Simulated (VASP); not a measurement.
Set up this calculation in VASP 6.6.1, as the native input.

* Task: relaxation of cell and atoms
* Functional: RPBE
* Dispersion: D3(BJ)
* Potentials or basis: VASP PAW PBE potentials, release 64 (Si, C)
* Cutoff: 600 eV
* k mesh: 10 × 10 × 10
* Occupations: fermi-dirac, width 0.05 eV
* Spin: no spin polarisation
* Further INCAR settings: ALGO = Normal; EDIFF = 1e-06; IBRION = 2; EDIFFG = -0.005; NSW = 40; ISIF = 3

The structure of SiC (Moissanite 3C) lies in POSCAR:

```
SiC
1.0
    0.0000000000      2.1790000000      2.1790000000
    2.1790000000      0.0000000000      2.1790000000
    2.1790000000      2.1790000000      0.0000000000
Si C
1 1
Direct
    0.0000000000      0.0000000000      0.0000000000
    0.7500000000      0.7500000000      0.7500000000
```

These files were run (other wordings do the same):

INCAR

```
SYSTEM = SiC
ALGO = Normal
EDIFF = 1E-6
EDIFFG = -0.005
ENCUT = 600
GGA = RP
IBRION = 2
ISIF = 3
ISMEAR = -1
IVDW = 12
LASPH = .True.
LCHARG = .False.
LREAL = .False.
LWAVE = .False.
NELM = 60
NSW = 40
PREC = Accurate
SIGMA = 0.05
```

KPOINTS

```
k-points
0
Gamma
  10 10 10
  0 0 0
```

Potentials or basis: VASP PAW PBE potentials, release 64 (Si, C).

The run is started by

```bash
$ cat potpaw_PBE.64/Si/POTCAR potpaw_PBE.64/C/POTCAR > POTCAR
$ mpirun -np 1 vasp_std > vasp.out
```

It gave:

```
Relaxed volume                         : 9.59 Å³/atom
Relaxed cell                           : a = 3.005 Å, b = 3.005 Å, c = 3.005 Å, α = 60.00°, β = 60.00°, γ = 60.00°
Space group after relaxing (to 0.05 Å) : F-43m (No. 216)
Energy gained by relaxing              : 40.9 meV/atom
Ionic steps                            : 6
Pressure after relaxing                : 0.0 GPa
Band gap on the k mesh                 : 1.29 eV, indirect (least direct gap 4.60 eV)
Dispersion energy per atom             : -1.246 eV
```

Caveat: the PAW data sets were made with another functional, which shifts forces and pressure a little.

Wall time 41 s on 1 thread of Intel(R) Xeon(R) Platinum 8259CL CPU @ 2.50GHz (Skylake/Cascade Lake), with other jobs on the host, peak memory 0.16 GiB.
